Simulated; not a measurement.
# ZnCdSeS: the effect of functional

ZnCdSeS:

```
CELL_PARAMETERS angstrom
4.10752 0.00000 0.00000
-2.05376 3.55722 0.00000
0.00000 0.00000 6.82765
ATOMIC_POSITIONS crystal
Cd 0.00000 0.00000 0.51697
Se 0.33333 0.66667 0.35357
Zn 0.33333 0.66667 0.98950
S 0.00000 0.00000 0.89196
```

The cell comes from a database or a generator and needn't be the stable form of this composition.

Alike in all runs:

| Quantity | Value |
| --- | --- |
| Program | unnamed code |
| Task | band structure |
| Potentials or basis | all-electron LAPW, scalar-relativistic |
| Cutoff | 277 eV (chosen from the basis error) |
| Basis error allowed | 0.002 eV/atom |
| k mesh | 8 × 8 × 4 |
| Occupations | fermi-dirac, width 0.05 eV |
| Spin | no spin polarisation |

Task: One run gave: gap on the mesh 1.07 eV; pressure -2.2 GPa; largest force 0.09 eV/Å. Which functional did it use?
A. PBE
B. r2SCAN
C. LDA
D. PBEsol

Result: B.

```csv
functional,gap on the mesh (eV),pressure (GPa),largest force (eV/Å)
PBE,0.58,-0.4,0.04
LDA,0.34,-5.4,0.09
PBEsol,0.48,-3.3,0.06
r2SCAN,1.07,-2.2,0.09
```

Wall times with 4 atoms in the input: PBE band structure, 3.9 min; LDA band structure, 4.1 min; PBEsol band structure, 4.4 min; r2SCAN band structure, 5.2 min. They ran on 2 threads of Intel Xeon at 2.5 GHz (Skylake/Cascade Lake). The times give a sense of scale, and aren't a controlled comparison. The hosts were shared, and the program was a development build.
